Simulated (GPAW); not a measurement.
# BN (R3m) in GPAW: notebook

Aim: see how the results for BN move with the level of theory and the settings. Levels: PBEsol, LDA, r2SCAN. Tasks: band structure, equation of state.

Program: GPAW 26.7.0. These are calculated values, not measurements. Logs are shortened: lines on timing, memory, paths and dates and some standing lists are left out, and cuts for length are marked. The log counts tension as positive stress, the text compression.

## 1. The structure

Symmetry: R3m, No. 160, trigonal system. The conventional cell has a = 2.502 Å, b = 2.502 Å, c = 10.119 Å, α = 90.00°, β = 90.00°, γ = 120.00°. N (site symmetry 3m) has 3 B at 1.44 Å as nearest neighbours. B (site symmetry 3m) is surrounded by 3 N at 1.44 Å.

The cell is a database's computed one.

## 2. Band structure, PBEsol

run.py

```python
from ase import Atoms
from ase.dft.bandgap import bandgap
from ase.io import write
from ase.units import GPa
from gpaw import GPAW, PW, setup_paths

setup_paths.insert(0, '.')

atoms = Atoms(['N', 'B'],
              cell=[[1.2511217832, 0.7223354983, 3.3729344033],
                    [-1.2511217832, 0.7223354983, 3.3729344033],
                    [0.0, -1.4446709966, 3.3729344033]],
              scaled_positions=[[0.6672382, 0.6672382, 0.6672382],
                                [0.0003288, 0.0003288, 0.0003288]],
              pbc=True)

calc = GPAW(mode=PW(800),
            xc='PBEsol',
            kpts={'size': (10, 10, 10), 'gamma': True},
            occupations={'name': 'fermi-dirac', 'width': 0.05},
            nbands=11,
            convergence={'density': 1e-05, 'energy': 1e-05},
            maxiter=150,
            txt='gpaw.txt')
atoms.calc = calc
energy = atoms.get_potential_energy()
forces = atoms.get_forces()
stress = atoms.get_stress()
calc.write('gs.gpw')
write('result.traj', atoms)
print(f'Energy: {energy:.6f} eV')
print('Forces (eV/A):')
print(forces.round(4))
print('Stress (GPa):', (stress / GPa).round(3))
print('Fermi level:', round(calc.get_fermi_level(), 4), 'eV')
print(f'Gap: {bandgap(calc)[0]:.4f} eV, direct: {bandgap(calc, direct=True)[0]:.4f} eV')

path = atoms.cell.bandpath('GLB1,BZGX,QFP1Z,LP', npoints=60, eps=1e-4)
bs_calc = calc.fixed_density(kpts=path, symmetry='off', nbands=18,
                             convergence={'bands': 'CBM+6.0', 'eigenstates': 1e-6}, txt='bands.txt')
bs = bs_calc.band_structure()
bs.write('bs.json')
print(f'Gap on the path: {bandgap(bs_calc)[0]:.4f} eV')
```

Potentials or basis: PAW data sets generated in the run's folder for this functional, pw.

Started as:

```bash
gpaw-setup -f PBEsol B N
OMP_NUM_THREADS=1 python run.py
```

gpaw.txt:

```text
__  _  _
 | _ |_)|_||  |
 |__||  | ||/\| - 26.7.0

Input parameters:
  mode=PW(ecut=800.0),
  convergence={'density': 1e-05, 'energy': 1e-05},
  kpts=MonkhorstPack(size=(10, 10, 10), gamma=True),
  maxiter=150,
  nbands=11,
  occupations=Occupations(name='fermi-dirac', width=0.05),
  xc=XC(name='PBEsol')

Diagonalizing LCAO Hamiltonian
Converting LCAO to pw mode

       N

       B

Atoms  # Å, Bohr magnetons
|   | symbol |         x |         y |        z |    initial magnetic moments |
|---|--------|-----------|-----------|----------|-----------------------------|
| 0 |      N |  0.000000 |  0.000000 | 6.751652 | ( 0.0000,  0.0000,  0.0000) |
| 1 |      B | -0.000000 | -0.000000 | 0.003327 | ( 0.0000,  0.0000,  0.0000) |

Unit cell  # Å
| periodic |         x |         y |        z |  lengths |    angles |
|----------|-----------|-----------|----------|----------|-----------|
|      yes |  1.251122 |  0.722335 | 3.372934 | 3.669300 | 39.871987 |
|      yes | -1.251122 |  0.722335 | 3.372934 | 3.669300 | 39.871987 |
|      yes |  0.000000 | -1.444671 | 3.372934 | 3.669300 | 39.871987 |

Number of symmetries: 6
Symmetry operations  # r_c * U_cc + t_c -> r_c
|   | kind |            matrix            |
|---|------|------------------------------|
| 0 |  E   |  1, 0, 0,  0, 1, 0,  0, 0, 1 |
| 1 |  σ   |  1, 0, 0,  0, 0, 1,  0, 1, 0 |
| 2 |  σ   |  0, 1, 0,  1, 0, 0,  0, 0, 1 |
| 3 |  C3  |  0, 1, 0,  0, 0, 1,  1, 0, 0 |
| 4 |  C3  |  0, 0, 1,  1, 0, 0,  0, 1, 0 |
| 5 |  σ   |  0, 0, 1,  0, 1, 0,  1, 0, 0 |

BZ-sampling:
  Number of BZ points: 1000
  Number of IBZ points: 116

  Monkhorst-Pack size: [10, 10, 10]
  Monkhorst-Pack shift: [0.05, 0.05, 0.05]

K-points  # in reciprocal-cell coordinates
|     |                                coordinates |     weight |
|-----|--------------------------------------------|------------|
|   0 | (  0.00000000,   0.00000000,   0.00000000) | 0.00100000 |
|   1 | (  0.10000000,   0.00000000,  -0.10000000) | 0.00600000 |
|   2 | (  0.10000000,   0.00000000,   0.00000000) | 0.00600000 |
|   3 | (  0.10000000,   0.10000000,  -0.10000000) | 0.00600000 |
|   4 | (  0.10000000,   0.10000000,   0.00000000) | 0.00600000 |
|   5 | (  0.10000000,   0.10000000,   0.10000000) | 0.00200000 |
|   6 | (  0.20000000,  -0.10000000,  -0.10000000) | 0.00600000 |
|   7 | (  0.20000000,   0.00000000,  -0.20000000) | 0.00600000 |
|   8 | (  0.20000000,   0.00000000,  -0.10000000) | 0.01200000 |
|   9 | (  0.20000000,   0.00000000,   0.00000000) | 0.00600000 |
| ... |                                            |            |
| 115 | (  0.50000000,   0.50000000,   0.50000000) | 0.00100000 |

Plane wave coefficients: 954
Cutoff: 800.0 eV

Spin-components: 1 (collinear spins)
Bands:           11
Projectors:      10
Spin-degeneracy: 2
Datatype:        complex128

Parallelization:
  kpt:    1
  domain: 1
  band:   1

Density:
  Valence electrons: 8.0
  Components: 1
  Grid points: [24 24 24]
  Charge: 0.0  # |e|

Potential:
  Grid points: [24 24 24]

species:
  N:
    name:    Nitrogen
    Z:       7.0
    valence: 5
    core:    2
    charge:  0.0  # [|e|]
    compensation charges:
      type: gauss
      rc: 0.18  # [Å]
      lmax: 2
    cutoffs:
      filter: 1.11  # [Å]
      core: 0.96  # [Å]
    projectors
    | kind |    occ | energy [eV] | rcut [Å] |
    |------|--------|-------------|----------|
    |   2s |  2.000 |     -18.455 |    0.603 |
    |   2p |  3.000 |      -7.035 |    0.529 |
    |    s |        |       8.756 |    0.603 |
    |    p |        |      20.177 |    0.529 |
    |    d |        |       0.000 |    0.577 |

    Using partial waves for N as LCAO basis

  B:
    name:    Boron
    Z:       5.0
    valence: 3
    core:    2
    charge:  0.0  # [|e|]
    compensation charges:
      type: gauss
      rc: 0.20  # [Å]
      lmax: 2
    cutoffs:
      filter: 1.14  # [Å]
      core: 1.42  # [Å]
    projectors
    | kind |    occ | energy [eV] | rcut [Å] |
    |------|--------|-------------|----------|
    |   2s |  2.000 |      -9.361 |    0.635 |
    |   2p |  1.000 |      -3.555 |    0.635 |
    |    s |        |      17.850 |    0.635 |
    |    p |        |      23.657 |    0.635 |
    |    d |        |       0.000 |    0.635 |

    Using partial waves for B as LCAO basis

Reference energy: -2141.827435  # eV

eigensolver:
  PPCG
  Converge bands: occupied
  niter=2

density mixing:
  MSR1-Mixer
  Pratt-step length: 0.05
  Maximum mixing coefficient: 0.75
  Old densities: 10
  SVD Regularization: 0.005
  Good broyden scale: 1.0
  Trust region scale: 1.0
  Backstep threshold: 4.0
  History deletion threshold: 6.0
  Fourier metric: weight=20.0, sigma=0.015

occupation numbers:
  Fermi-Dirac:
    width: 0.0500  # eV

poisson solver:
  ecut: 6400.0  # eV

xc functional:
  name: PBEsol with 2 nearest neighbor stencil

convergence criteria:
- Maximum integral of absolute [dens]ity change: 1e-05 electrons / valence electron
- Maximum [total energy] change in last 3 cyles: 1e-05 eV / valence electron
- Maximum integral of absolute [eigenst]ate change: 4e-08 eV^2 / valence electron
maximum number of iterations: 150

SCF iterations
|iter     | |      energy | eigst |  dens |
|---------|-|-------------|-------|-------|
|iter:   1| |  -19.978253 | +0.47 |       |
|iter:   2| |  -19.659149 | -1.39 | -0.65 |
|iter:   3| |  -18.420949 | -1.05 | -0.69 |
|iter:   4| |  -18.394971 | -2.50 | -1.34 |
|iter:   5| |  -18.393049 | -3.27 | -1.73 |
|iter:   6| |  -18.393125 | -4.61 | -2.34 |
|iter:   7| |  -18.393126c| -6.31 | -3.50 |
|iter:   8| |  -18.393126c| -7.77c| -4.05 |
|iter:   9| |  -18.393126c| -8.54c| -5.25c|

Converged in 9 steps
Energy contributions relative to reference atoms: (reference = -2141.827435)

Energy contributions:
  Kinetic:          18.339437
  Coulomb:         -18.545258
  Zero:              0.101810
  External:          0.000000
  Xc:              -18.289115
  Entropy:          -0.000000
  Spinorbit:         0.000000
  ----------------------------
  Free energy:     -18.393126
  Extrapolated:    -18.393126

dipole moment: (0.000000, -0.000000, -13.621848)  # |e|*Ang

Fermi level: 4.775
Eigenvalues  # (at kpt = [0.000, 0.000, 0.000])
| band index |      eig [eV] | occ [0-2] |
|------------|---------------|-----------|
|          0 |       -13.957 |     2.000 |
|          1 |        -0.428 |     2.000 |
|          2 |         2.508 |     2.000 |
|          3 |         2.509 |     2.000 |
|          4 |         8.757 |     0.000 |
|          5 |        15.423 |     0.000 |
|          6 |        15.423 |     0.000 |
|          7 |        16.892 |     0.000 |
|          8 |        18.501 |     0.000 |
|          9 |        29.470 |     0.000 |
|         10 |        31.488 |     0.000 |

Gap: 4.149 eV
Transition (v -> c):
  (s=0, k=22, n=3, [0.30, 0.00, -0.30]) -> (s=0, k=110, n=4, [0.50, 0.50, 0.00])
Direct/indirect transitions are different
Direct gap: 4.836 eV
Transition at: (s=0, k=22, n=3, [0.30, 0.00, -0.30])

Forces  # eV/Ang
|       x |       y |        z |
|---------|---------|----------|
| 0.00000 | 0.00000 | -0.00291 |  # N    0
| 0.00000 | 0.00000 |  0.00277 |  # B    1

Stress tensor  # eV/Ang^3
|         x |         y |         z |
|-----------|-----------|-----------|
| -0.001169 | -0.000000 | -0.000000 |
|  0.000000 | -0.001169 |  0.000000 |
| -0.000000 |  0.000000 |  0.002747 |

# Writing to gs.gpw (mode='')
```

It took 51 s on 1 thread of Arm Neoverse V1, shared host; peak memory 0.22 GiB.

What came out:

```
Free energy             : -18.3931 eV
Pressure                : 0.0 GPa
Band gap on the k mesh  : 4.15 eV, indirect (least direct gap 4.84 eV)
Band gap along the path : 4.13 eV, indirect (least direct gap 4.64 eV)
```

Forces in eV/Å, atoms in the order of the input:
```
N    0.000  0.000 -0.003
B    0.000  0.000  0.003
```

Levels at the corners of the path, in eV from the valence-band top:
```tsv
point	band 1	band 2	band 3	band 4	band 5	band 6
Γ	-17.79	-4.26	-1.32	-1.32	4.92	11.59
L	-14.57	-9.00	-4.12	-0.66	5.16	9.81
B1	-14.01	-8.03	-6.92	-0.44	4.71	12.18
B	-14.01	-8.03	-6.92	-0.44	4.71	12.18
Z	-17.52	-6.26	-1.34	-1.34	9.92	11.52
Γ	-17.79	-4.26	-1.32	-1.32	4.92	11.59
X	-13.95	-8.02	-7.09	-0.17	4.54	12.11
Q	-13.95	-8.02	-7.09	-0.17	4.54	12.11
F	-14.50	-8.88	-4.18	-1.24	4.13	9.80
P1	-14.61	-8.73	-4.12	-1.57	4.87	9.86
Z	-17.52	-6.26	-1.34	-1.34	9.92	11.52
L	-14.57	-9.00	-4.12	-0.66	5.16	9.81
P	-14.61	-8.73	-4.12	-1.57	4.87	9.86
```

Caveat: the program warned that so skewed a cell can give wrong results.

## 3. Band structure, LDA

run.py: that of step 2 with these lines changed.

```diff
@@ -4,5 +4,3 @@
 from ase.units import GPa
-from gpaw import GPAW, PW, setup_paths
-
-setup_paths.insert(0, '.')
+from gpaw import GPAW, PW
 
@@ -17,3 +15,3 @@
 calc = GPAW(mode=PW(800),
-            xc='PBEsol',
+            xc='LDA',
             kpts={'size': (10, 10, 10), 'gamma': True},
```

Potentials or basis: the program's PAW data sets (release 1.2.1) made for this functional, pw.

Started as:

```bash
OMP_NUM_THREADS=1 python run.py
```

Run time: 50 s. Hardware: 1 thread of Arm Neoverse V1, shared host; peak memory 0.22 GiB.

Results (log left out):

```yaml
Free_energy: -19.3608 eV
Pressure: -5.0 GPa
Band_gap_on_the_k_mesh: 4.07 eV, indirect (least direct gap 4.76 eV)
Band_gap_along_the_path: 4.04 eV, indirect (least direct gap 4.56 eV)
```

Forces on the atoms (eV/Å):
```
N    0.000  0.000 -0.002
B    0.000  0.000  0.002
```

Stress tensor (GPa, compression positive):
```
-6.52  0.00  0.00
 0.00 -6.52  0.00
 0.00  0.00 -1.93
```

Levels at the corners of the path, in eV from the valence-band top:
```tsv
point	band 1	band 2	band 3	band 4	band 5	band 6
Γ	-17.62	-4.26	-1.35	-1.35	4.80	11.52
L	-14.40	-8.95	-4.14	-0.66	5.09	9.84
B1	-13.84	-8.02	-6.86	-0.44	4.63	12.06
B	-13.84	-8.02	-6.86	-0.44	4.63	12.06
Z	-17.34	-6.30	-1.37	-1.37	9.77	11.45
Γ	-17.62	-4.26	-1.35	-1.35	4.80	11.52
X	-13.77	-8.02	-7.03	-0.17	4.46	11.99
Q	-13.77	-8.02	-7.03	-0.17	4.46	11.99
F	-14.33	-8.82	-4.20	-1.26	4.04	9.85
P1	-14.44	-8.67	-4.14	-1.59	4.79	9.90
Z	-17.34	-6.30	-1.37	-1.37	9.77	11.45
L	-14.40	-8.95	-4.14	-0.66	5.09	9.84
P	-14.44	-8.67	-4.14	-1.59	4.79	9.90
```

Caveat: the program warned that so skewed a cell can give wrong results.

## 4. Equation of state, r2SCAN

run.py

```python
from ase import Atoms
from ase.eos import EquationOfState
from ase.io import Trajectory
from ase.units import GPa
from ase.parallel import parprint
from gpaw import GPAW, PW

atoms = Atoms(['N', 'B'],
              cell=[[1.2511217832, 0.7223354983, 3.3729344033],
                    [-1.2511217832, 0.7223354983, 3.3729344033],
                    [0.0, -1.4446709966, 3.3729344033]],
              scaled_positions=[[0.6672382, 0.6672382, 0.6672382],
                                [0.0003288, 0.0003288, 0.0003288]],
              pbc=True)

traj = Trajectory('eos.traj', 'w')
volumes, energies = [], []
for x in [0.94, 0.96, 0.98, 1.0, 1.02, 1.04, 1.06]:
    a = atoms.copy()
    a.set_cell(atoms.cell * x**(1 / 3), scale_atoms=True)
    calc = GPAW(mode=PW(800),
                xc='MGGA_X_R2SCAN+MGGA_C_R2SCAN',
                kpts={'size': (10, 10, 10), 'gamma': True},
                occupations={'name': 'fermi-dirac', 'width': 0.05},
                nbands=11,
                convergence={'density': 1e-05, 'energy': 1e-05},
                maxiter=150,
                txt=f'eos-{x:.2f}.txt')
    a.calc = calc
    energies.append(a.get_potential_energy(force_consistent=True))
    volumes.append(a.get_volume())
    p = -a.get_stress()[:3].mean() / GPa
    calc.write(f'eos-{x:.2f}.gpw')
    traj.write(a)
    parprint(f'{x:.2f} {volumes[-1]:10.4f} A^3 {energies[-1]:14.6f} eV {p:9.3f} GPa', flush=True)

v0, e0, B = EquationOfState(volumes, energies, eos='birchmurnaghan').fit()
parprint(f'V0 = {v0:.4f} A^3, E0 = {e0:.6f} eV, B0 = {B / GPa:.2f} GPa')
```

Potentials or basis: GPAW PAW data sets (gpaw-data 1.2.1), pw.

Started as:

```bash
OMP_NUM_THREADS=1 mpirun -n 4 gpaw python run.py
```

Run time: 2.6 min. Hardware: 4 MPI ranks of Arm Neoverse V2, shared host; peak memory 0.3 GiB.

It converged, with:

- Equilibrium volume: 9.14 Å³/atom (rough: see the caveat)
- Bulk modulus at fixed shape and positions: 244 GPa (rough)

Energy against volume, from the lowest point:
| volume (Å³/atom) | energy (meV/atom) |
| --- | --- |
| 8.596 | 26.87 |
| 8.779 | 11.41 |
| 8.962 | 2.62 |
| 9.145 | 0.00 |
| 9.328 | 2.93 |
| 9.510 | 10.91 |
| 9.693 | 23.51 |

Caveat: the cell was scaled at fixed shape and fractional positions, which overstates the stiffness of a crystal with free parameters, most of all of layers and chains; the PAW data sets were made with another functional, which shifts forces and pressure a little; the program warned that so skewed a cell can give wrong results.
